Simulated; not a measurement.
**How the vibrations of YC₂ change with volume**

The calculation used DFT PBEsol, scalar-relativistic, plane waves, PAW. Plane waves to 420 eV; Γ-centred k mesh 16×16×16; Fermi-Dirac smearing of 0.15 eV. No spin polarisation. Phonons by linear response, acoustic sum rule imposed.

The cell, relaxed at this level:
```
Y C
1.0
    -1.81217    1.81217    3.07640
     1.81217   -1.81217    3.07640
     1.81217    1.81217   -3.07640
Y C
1 2
Cartesian
  0.0000 0.0000 0.0000
  0.0000 0.0000 2.4265
  0.0000 0.0000 3.7263
```

In a metal, frequencies depend on the k mesh and the smearing, soft modes most.

Cells at 0.98 and 1.02 times the equilibrium volume were relaxed in shape and atoms as far as symmetry leaves them free; γ = −d ln ν / d ln V, modes matched by rank.

(1) Give the optical frequencies at Γ (cm⁻¹) at the three volumes and the mode Grüneisen parameters.

(2) What pressures hold the two strained cells, and what bulk modulus follows?

Answers

(1)
```csv
0.98 V,V,1.02 V,γ,degeneracy
352,338,325,1.95,2
410,398,387,1.41,1
459,450,440,1.05,2
1651,1645,1639,0.17,1
```

(2) 2.49 GPa at 0.98 V and -2.22 GPa at 1.02 V, so B = −dP/d ln V ≈ 118 GPa.

Wall time of the runs, where recorded: PBEsol cell relaxation (3 atoms), 53 s; PBEsol fixed-volume relaxation (2 runs, 3 atoms), 52 to 75 s each; PBEsol phonon run (3 runs), 2.5 to 2.9 min each. They ran on one thread of Arm Neoverse V1 or Arm Neoverse V2. Each time covers all that its run computed. The hosts were shared with other jobs. The program was a development build.
